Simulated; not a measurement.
Write a Python script for the Python package of the program (0.2.0) that makes an optical spectrum of GaAs, space group P6_3mc. Settings: PBE, PAW, the default cutoff (420 eV here), 6×6×4 k-points, fixed occupations.

Contents of `gaas.vasp`:
```text
GaAs
1.0
   3.99359044    0.00000000    0.00000000
  -1.99679522    3.45855078    0.00000000
   0.00000000    0.00000000    6.58610919
Ga As
2 2
Direct
   0.33333333    0.66666667    0.99998410
   0.66666667    0.33333333    0.49998410
   0.33333333    0.66666667    0.37401590
   0.66666667    0.33333333    0.87401590
```

`optics_gaas.py`:
```python
"""Independent-particle optical spectrum of GaAs."""

import warnings

import dft as az
from ase.io import read
import numpy as np

warnings.simplefilter("ignore", az.DeckWarning)

atoms = read("gaas.vasp", format="vasp")
xtal = az.Crystal.from_ase(atoms)

job = (
    xtal.calculation()
    .kpoints(mesh=(6, 6, 4))
    .occupations("Fixed")
    .functional("pbe")
    .pseudopotentials("paw")
    .optics(energy_step=0.05, nscf_kmesh=(12, 12, 4), broadening_width=0.2, scissors=1.5, spectra_wanted_up_to=10)
)
outcome = job.run()
spectra = outcome.optics()
energy, filling = np.asarray(spectra.photon_energy_ev), spectra.band_filling
gapped = filling.kind == "insulating"
eps1 = np.asarray(filling.eps1 if gapped else filling.eps1_interband)[:3].mean(axis=0)
eps2 = np.asarray(filling.eps2 if gapped else filling.eps2_interband)[:3].mean(axis=0)
print("filling:", filling.kind, "- valid up to", round(spectra.valid_up_to_ev, 2), "eV,", spectra.n_bands, "bands")
top = min(10, spectra.valid_up_to_ev)
# mean of xx, yy and zz; between bands only where the bands are partly filled
print("E (eV)    eps1      eps2")
for e in np.arange(0.5, top + 0.01, 0.5):
    print(f"{e:5.1f} {np.interp(e, energy, eps1):9.3f} {np.interp(e, energy, eps2):9.3f}")
if gapped:
    print("eps_inf, bands beyond those summed included:", np.round(filling.eps_inf[:3], 3))
print("f-sum electrons:", np.round(filling.get("f_sum_n_eff"), 3))
```

`python optics_gaas.py` gives:
```text
filling: insulating - valid up to 13.86 eV, 46 bands
E (eV)    eps1      eps2
  0.5     9.688     0.000
  1.0     9.986     0.000
  1.5    10.591     0.000
  2.0    11.918     0.433
  2.5    12.479     1.539
  3.0    13.645     1.962
  3.5    16.829     4.004
  4.0    18.180     8.164
  4.5    17.530    15.279
  5.0    11.379    26.476
  5.5    -2.981    19.611
  6.0    -1.532    12.069
  6.5    -1.281    15.895
  7.0    -6.893    12.308
  7.5    -7.575     7.868
  8.0    -5.891     5.179
  8.5    -5.112     4.005
  9.0    -4.135     3.175
  9.5    -3.704     2.806
 10.0    -3.321     2.195
eps_inf, bands beyond those summed included: [9.617 9.617 9.828]
f-sum electrons: [17.432 17.432 17.449]
```

Notes:
- The empty bands are shifted up by the scissors value typed.
- Averages over directions belong to no single polarisation, least of all in layered crystals.
- This cell is a computed structure, which may not be the phase found in nature.
- Independent-particle spectra on Kohn-Sham bands hold no excitons, and semilocal gaps are too small.
- Finished in 4.5 min on 1 thread of Arm Neoverse V1, with other jobs on the host, peak memory 1.2 GiB.
